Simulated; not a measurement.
# Calculated gradients around a point defect for PbSe with Cs replacing Pb

Defect: Cs replacing Pb, cell charge -1, 54 atoms; a supercell of PbSe (rock salt type, Fm-3m) built from a COD entry, with all atoms left at the host's positions.

```cif
data_CsPb26Se27
_symmetry_space_group_name_H-M 'Fm-3m'
_symmetry_Int_Tables_number 225
_cell_length_a 18.3639
_cell_length_b 18.3639
_cell_length_c 18.3639
_cell_angle_alpha 90.000
_cell_angle_beta 90.000
_cell_angle_gamma 90.000
loop_
_atom_site_label
_atom_site_type_symbol
_atom_site_symmetry_multiplicity
_atom_site_Wyckoff_symbol
_atom_site_fract_x
_atom_site_fract_y
_atom_site_fract_z
Cs Cs 4 a 0.0000 0.0000 0.0000
Pb2 Pb 48 h 0.1667 0.1667 0.0000
Pb5 Pb 32 f 0.3333 0.1667 0.1667
Pb15 Pb 24 e 0.5000 0.5000 0.3333
Se28 Se 32 f 0.1667 0.1667 0.1667
Se30 Se 24 e 0.5000 0.5000 0.1667
Se32 Se 48 i 0.5000 0.3333 0.3333
Se41 Se 4 b 0.5000 0.5000 0.5000
```

One atom of each set is listed; the run and its k-mesh use a cell of 54 atoms with edges of 12.99, 12.99, 12.99 Å.

All values are calculated (DFT, PBE, plane waves and PAW, scalar-relativistic, 420 eV cutoff, Γ-centred 2×2×2 k-points, Fermi–Dirac smearing 0.01 eV, cell charge -1), not measured.

V_zz is the principal component of the electric field gradient with the largest magnitude, η = (V_xx − V_yy)/V_zz and C_Q = eQV_zz/h.

Moments used: Q(133Cs) = -3.430 mb. A dash for C_Q marks nuclei without such a moment.

Q: List the sites by distance from the defect with their parameters.

A: The run is not spin-polarised.

```csv
site,atoms alike,distance (Å),to the next image (Å),V_zz (10²¹ V/m²),η,C_Q (MHz)
Cs,1,0.00,12.99,0.00,–,0
Se30,6,3.06,11.04,-11.17,0.00,–
Pb2,12,4.33,8.66,2.01,0.05,–
Se28,8,5.30,9.18,<0.005,–,–
Pb15,6,6.12,9.68,-7.34,0.00,–
Se32,12,6.84,6.84,0.94,0.37,–
Pb5,8,7.50,7.50,-0.068,0.00,–
Se41,1,9.18,9.18,0.00,–,–
```

In the pure host every site is cubic and has no gradient, so all of these come from the defect and its images.

The impurity has 6 Se at 3.06 Å.

The defect repeats with the cell of 54 atoms, so it feels its images. Se32, Pb5 and Se41 lie about as near to a second image as to the first, so V_zz and η there (zeros too) aren't those beside a lone defect. A uniform background compensates the cell's charge. Spin–orbit coupling is left out, which by the program's warning shifts gradients at and beside heavy atoms such as Pb by some per cent, and by up to a factor of two. With a gap of 0.5 eV on this mesh, small gradients can still move by 0.1 × 10²¹ V/m² or more as the k-mesh gets denser. The neighbours have not yet relaxed around the defect (largest force 1.2 eV/Å), and relaxing can change the values around it severalfold.

Run time: the run behind this (54 atoms in its input) took 2 min on 4 threads of Arm Neoverse V1, with a peak memory of 7.5 GiB. The command was `dft run input.yaml --threads 4 --pin off --max-ram 10240MiB --backend cpu --events-out ev --progress --plain --runs-dir out`. The machine was shared, so the time is rough. The program was a development build.
